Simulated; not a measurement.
Input and command of a calculation (plane waves; scalar-relativistic PAW potentials unless the input names others):

```yaml
crystal:
  lattice:
    - [4.4401787235, 0.0, -0.0045605967]
    - [0.0, 2.5635203594, 0.0]
    - [-1.4788100146, 0.0, 3.393124604]
  atoms:
    - { symbol: C, position: [0.8334105932, 0.0, 0.0002300999] }
    - { symbol: C, position: [0.6665894068, 0.5, 0.9997699001] }
    - { symbol: C, position: [0.3334105932, 0.5, 0.0002300999] }
    - { symbol: C, position: [0.1665894068, 0.0, 0.9997699001] }
basis:
  ecutwfc: "50 eV"
kpoints:
  mp_grid: { grid: [8, 12, 8] }
hamiltonian:
  xc: pbe
  dispersion: d3bj
scf:
  occupations: { method: gaussian, width: 0.02 }
  max_iter: 80
output:
  forces: true
  eigenvalues: true
  stress: true
```

```bash
dft run input.yaml --threads 1 --pin off --max-ram 2560MiB --backend cpu --events-out ev --progress --plain --runs-dir out
```

Abridged log:
```
Pseudopotentials: kind: paw
Pseudopotential: C, paw, valence charge 4, recommended cutoff 420 eV (normal)
Functional definition: PBE
Crystal: 4 atoms, lattice volume = 38.605 Å³
Basis set: ecut = 50 eV, 29 PW (Γ), exchange–correlation on 24×16×18 points (8 copies of the dense FFT grid, shifted against one another)
Bands: 12, of which v1, the nominal top of the filled ones, is band 8 counted from 1 (7 counted from 0)
Symmetry: 8 space group operations
Space group: C2/m (ITA 12), of the structure as read, at distance tolerance 3.4e-5 Å
k-points: 238 of 768
Initial density: superposition of atomic densities (neutral atoms: chi_scale 0, normalization atom), corrected by the library's trained network
Initial wavefunctions: pseudopotential atomic-orbital guess
Functional: x = pbe(κ = 0.804, μ = 0.21951497), c = pbe(β = 0.06672455)
SCF iter   1: F=—  HF=-939.348041 eV  |F-HF|=—  |Δ(HF+E_count)|=         —  Δρ=2.68e-1  dr2=2.68e1  ethr=1.77e-3  ⟨swp⟩=1.0  Hψ=7357  notcnv=0
SCF iter   2: F=—  HF=-927.095424 eV  |F-HF|=—  |Δ(HF+E_count)|=    1.23e1  Δρ=1.19e-1  dr2=4.30e0  ethr=1.77e-3  ⟨swp⟩=2.2  Hψ=7649  notcnv=0  defer=9
SCF iter   3: F=—  HF=-924.735190 eV  |F-HF|=—  |Δ(HF+E_count)|=    2.36e0  Δρ=1.07e-2  dr2=2.11e-2  ethr=1.77e-3  ⟨swp⟩=2.1  Hψ=7573  notcnv=0  defer=7
SCF iter   4: F=—  HF=-924.732210 eV  |F-HF|=—  |Δ(HF+E_count)|=   2.98e-3  Δρ=1.13e-3  dr2=5.46e-4  ethr=1.32e-4  ⟨swp⟩=1.6  Hψ=4713  notcnv=0  defer=5
SCF iter   5: F=—  HF=-924.732090 eV  |F-HF|=—  |Δ(HF+E_count)|=   1.20e-4  Δρ=3.64e-5  dr2=1.07e-6  ethr=3.41e-6  ⟨swp⟩=1.9  Hψ=3461  notcnv=0  defer=5
SCF iter   6: F=—  HF=-924.633390 eV  |F-HF|=—  |Δ(HF+E_count)|=   9.87e-2  Δρ=7.34e-5  dr2=1.82e-6  ethr=6.25e-10  ⟨swp⟩=7.8  Hψ=16332  notcnv=0
SCF iter   7: F=—  HF=-924.633390 eV  |F-HF|=—  |Δ(HF+E_count)|=   2.17e-8  Δρ=6.62e-5  dr2=1.51e-6  ethr=6.71e-9  ⟨swp⟩=1.0  Hψ=2851  notcnv=0
SCF iter   8: F=-924.633390 eV  HF=-924.633390 eV  |F-HF|=2.16e-10  |Δ(HF+E_count)|=   8.23e-8  Δρ=1.42e-5  dr2=7.54e-8  ethr=6.25e-10  ⟨swp⟩=2.8  Hψ=9023  notcnv=0
SCF 1 converged in 8 iterations: F = -924.633390 eV  dr2 = 7.54e-8
SCF converged after 8 iterations
Free energy (F): -924.633390 eV
Harris-Foulkes:  -924.633390 eV  (|F-HF|=2.16e-10)
Internal energy: -924.633293 eV  (E = F + TS)
E sigma→0 (E₀):  -924.633341 eV
Entropy (-TS):   -0.000097 eV (-0.024 meV/atom)
Fermi energy:    11.083217 eV
  E_disp       = -0.593730  (pairwise vdW)
--- Forces (eV/Å), atoms counted from 1 ---
  atom   1  C     -0.01355738     0.00000000     0.00633558
  atom   2  C      0.01355738     0.00000000    -0.00633558
  atom   3  C     -0.01355738     0.00000000     0.00633558
  atom   4  C      0.01355738     0.00000000    -0.00633558
--- Stress (GPa, compression-positive) ---
      257.691949       0.000000      -5.225874
        0.000000     260.524745       0.000000
       -5.225875       0.000000       7.974187
  P = ⅓ Tr σ = 175.3970 GPa (1753.970 kbar)
```

What is wrong with this input?

The fault is a cutoff far too low (basis.ecutwfc: 420 → "50 eV", the first being the value of the sound run). Setting it back cures it. The log, from which this was withheld above, says: «Warning: basis.ecutwfc = 50 eV is below the records' recommended 420 eV, and the density's cutoff is lower with it unless basis.ecutrho_ratio is high enough to keep the records' density cutoff: compare with a run at a higher cutoff» The run converged all the same, with an energy at zero smearing 19.8 eV/atom above the reference's, pressure 175.40 GPa, largest force 0.015 eV/Å, no gap on the mesh, so convergence alone doesn't show that an input is right. A reference run on usual settings, whose relaxation ended at this geometry, converged, and the end of its own relaxation has pressure -27.93 GPa, largest force 0.000 eV/Å, gap on the mesh 0.64 eV (its cell was held, or driven to that pressure on purpose).

It took 1.7 s on 1 thread of Intel(R) Xeon(R) Platinum 8259CL CPU @ 2.50GHz (Skylake/Cascade Lake), with other jobs on the host, peak memory 0.31 GiB.